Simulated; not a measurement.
The system is TiH.

```
Ti H
1.0
     2.94749    0.00000    0.00000
     0.00000    2.94749    0.00000
     0.00000    0.00000    4.56814
Ti H
2 2
Cartesian
  0.0000 1.4737 0.0000
  1.4737 0.0000 2.2841
  0.0000 0.0000 3.4261
  0.0000 0.0000 1.1420
```

The cell comes from a database or a generator and needn't be the stable form of this composition.

Below is the output of the program for this cell. Logs are shortened: lines on timing, memory, paths and dates and some standing lists are left out, and cuts for length are marked.

```text
Warning: RAYON_NUM_THREADS=2 ignored (pool sized by the plan → 2); use --threads N
Engine: dft, x86_64-unknown-linux-gnu
Pseudopotentials: kind: paw
Pseudopotential: Ti, paw, valence charge 12, recommended cutoff 420 eV (normal), Ti.paw
Pseudopotential: H, paw, valence charge 1, recommended cutoff 420 eV (normal), H.paw
Functional definition: PBE
  parameter kappa = 0.804
  parameter beta = 0.06672455060314922
  exchange = pbe_x(kappa = kappa, mu = beta*pi^2/3)
  correlation = pbe_c(beta = beta)
Crystal: 4 atoms, lattice volume = 39.687 Å³
Basis set: ecut = 420 eV, 763 PW (Γ), exchange–correlation on 40×40×64 points (8 copies of the dense FFT grid, shifted against one another)
Bands: 17, of which v1, the nominal top of the filled ones, is band 13 counted from 1 (12 counted from 0)
Symmetry: 16 space group operations
Space group: P42/mmc (ITA 131), of the structure as read, at distance tolerance 3.4e-5 Å
k-points: 60 of 486
Non-local potential: Ti, projectors of the file, l = 0: 3, l = 1: 2, l = 2: 3, l = 3: 1
Non-local potential: H, projectors of the file, l = 0: 2, l = 1: 1
PAW form: soft (Blöchl's): semilocal exchange-correlation on the pseudo side does not see the compensation charge
PAW one-centre angular grid: Ti, 590 points (default); XC on 64 Gauss nodes
PAW one-centre angular grid: H, 110 points (default); XC on 64 Gauss nodes
Initial density: superposition of atomic densities (neutral atoms: chi_scale 0, normalization atom), corrected by the library's trained network
Initial wavefunctions: pseudopotential atomic-orbital guess
Functional: x = pbe(κ = 0.804, μ = 0.2195149727645171), c = pbe(β = 0.06672455060314922)
SCF iter   1: F=—  HF=-5032.576468 eV  |F-HF|=—  |Δ(HF+E_count)|=         —  Δρ=9.88e-3  dr2=2.95e-2  ethr=1.77e-3  ⟨swp⟩=4.2  Hψ=4169  notcnv=0
preconditioner: auto → Kerker (q_TF=auto, 2.543 Å⁻¹)  [metal: Δε(μ)=0.007 eV  Ē_g=4.572 eV  σ=0.050 eV  W_gap=0.03  n_scr=14 (ndim 8)  ℏωp=18.6 eV  f_vac=0.000  D(μ)=2.62/eV (n_scr^D=28)]
SCF iter   2: F=—  HF=-5032.572266 eV  |F-HF|=—  |Δ(HF+E_count)|=   4.20e-3  Δρ=4.93e-3  dr2=6.90e-3  ethr=1.13e-4  ⟨swp⟩=2.0  Hψ=1699  notcnv=0
SCF iter   3: F=—  HF=-5032.571460 eV  |F-HF|=—  |Δ(HF+E_count)|=   8.06e-4  Δρ=1.20e-3  dr2=5.68e-4  ethr=2.65e-5  ⟨swp⟩=2.0  Hψ=1230  notcnv=0
SCF iter   4: F=—  HF=-5032.571389 eV  |F-HF|=—  |Δ(HF+E_count)|=   7.13e-5  Δρ=2.98e-4  dr2=3.54e-5  ethr=2.19e-6  ⟨swp⟩=2.0  Hψ=1199  notcnv=0
SCF iter   5: F=—  HF=-5032.571451 eV  |F-HF|=—  |Δ(HF+E_count)|=   6.25e-5  Δρ=5.25e-5  dr2=6.49e-7  ethr=1.36e-7  ⟨swp⟩=2.0  Hψ=1162  notcnv=0
SCF iter   6: F=-5032.571452 eV  HF=-5032.571452 eV  |F-HF|=5.04e-9  |Δ(HF+E_count)|=   2.15e-7  Δρ=8.82e-6  dr2=1.60e-8  ethr=3.85e-10  ⟨swp⟩=8.0  Hψ=6343  notcnv=0
SCF 1 converged in 6 iterations: F = -5032.571452 eV  dr2 = 1.60e-8
  greatest PAW one-centre occupation: 0.999 electrons in one spin orbital (limit 2), on the Ti atom at site 1 (counted from 0), in its partial waves of l = 0
SCF converged after 6 iterations
Free energy (F): -5032.571452 eV
Harris-Foulkes:  -5032.571452 eV  (|F-HF|=5.04e-9)
Internal energy: -5032.549978 eV  (E = F + TS)
E sigma→0 (E₀):  -5032.560715 eV
Entropy (-TS):   -0.021474 eV (-5.368 meV/atom)
Fermi energy:    12.072173 eV
--- Per-component energies (eV) ---
  E_band       = -342.635513
  E_kinetic    = 574.486012
  E_local      = -1722.381447  (includes V_loc(G=0)·N_el)
  E_nonlocal   = 17.723987
  E_hartree    = 699.590301
  E_xc         = -214.697650
  E_vxc        = -269.593748  (∫ρ·V_xc dr)
  E_paw        = -2095.703856  (= ΣΔE_a)
  E_vpaw       = -342.050328  (= ΣTr[D̂ρ^β])
  E_aug_tail   = -0.002358  (compensation charges beyond the density's cutoff)
  E_ewald      = -2291.564967
  E_smearing   = -0.021474  (= −TS)
  E_closure    = 0.000000  (closes the sum)
  Σ components = -5032.571452   (vs F -5032.571452, Δ=0.00e0)
--- Forces (eV/Å), atoms counted from 1 ---
  atom   1  Ti     0.00000000     0.00000000     0.00000000
  atom   2  Ti     0.00000000     0.00000000     0.00000000
  atom   3  H      0.00000000     0.00000000     0.00000000
  atom   4  H      0.00000000     0.00000000     0.00000000
  max |Σ_I F_I| component: 2.62e-29 eV/Å
--- Stress (GPa, compression-positive) ---
        0.768024       0.000000       0.000000
        0.000000       0.768024       0.000000
        0.000000       0.000000       1.719698
  P = ⅓ Tr σ = 1.0852 GPa (10.852 kbar)
--- Band table (eV; the first three rows and the last of 60) ---
  k-point 0: bands = ["-44.8450", "-44.7619", "-21.2984", "-20.9759", "-20.9759", "-20.8568", "-20.8254", "-20.8254", "2.9176", "8.1838", "9.3950", "9.6907", "12.1050", "12.6801", "12.6801", "13.6581", "14.4563"]
  k-point 1: bands = ["-44.8395", "-44.7675", "-21.2702", "-20.9697", "-20.9697", "-20.8879", "-20.8318", "-20.8318", "3.1367", "7.3186", "9.8292", "10.0638", "12.0096", "12.7924", "12.7924", "13.4498", "14.4966"]
  k-point 2: bands = ["-44.8243", "-44.7827", "-21.1921", "-20.9715", "-20.9550", "-20.9550", "-20.8467", "-20.8467", "3.7728", "6.0013", "10.2196", "10.8464", "11.7527", "12.8836", "13.1137", "13.1137", "14.3478"]
  k-point 59: bands = ["-44.7335", "-44.7335", "-21.2683", "-21.2683", "-21.1184", "-21.1184", "-20.9859", "-20.9859", "6.6236", "6.6236", "10.4041", "10.4041", "11.7241", "11.7241", "13.5863", "13.5863", "15.1811"]
```

**Question.** Write the input and the command behind it.

**Answer.** Single point with PBE, no spin polarisation. The files as run (others can give the same):

input.yaml
```yaml
crystal:
  lattice:
    - [2.9474928546, 0.0, 0.0]
    - [0.0, 2.9474928546, 0.0]
    - [0.0, 0.0, 4.56814048]
  atoms:
    - { symbol: Ti, position: [0.0, 0.5, 0.0] }
    - { symbol: Ti, position: [0.5, 0.0, 0.5] }
    - { symbol: H, position: [0.0, 0.0, 0.75] }
    - { symbol: H, position: [0.0, 0.0, 0.25] }
hamiltonian:
  xc: pbe
  pseudopotentials: { kind: paw }
kpoints:
  mp_grid: { grid: [9, 9, 6] }
scf:
  occupations: { method: fermi_dirac, width: 0.05 }
output:
  forces: true
  stress: true
  eigenvalues: true
  write_density: true
  write_potential: true
  elf: true
  volumetric_format: npy
```

Potentials or basis: built-in PAW.
The run is started by
```sh
$ dft run input.yaml --threads 2 --pin off --max-ram 5120MiB --backend cpu --events-out ev --progress --plain --runs-dir out
```

Time and hardware: the PBE single point behind this (4 atoms in its input) needed 1.2 s on 2 threads of Intel Xeon Platinum 8375C (Ice Lake), with a peak memory of 0.38 GiB. The host was shared, so the time is rough. The program was a development build.
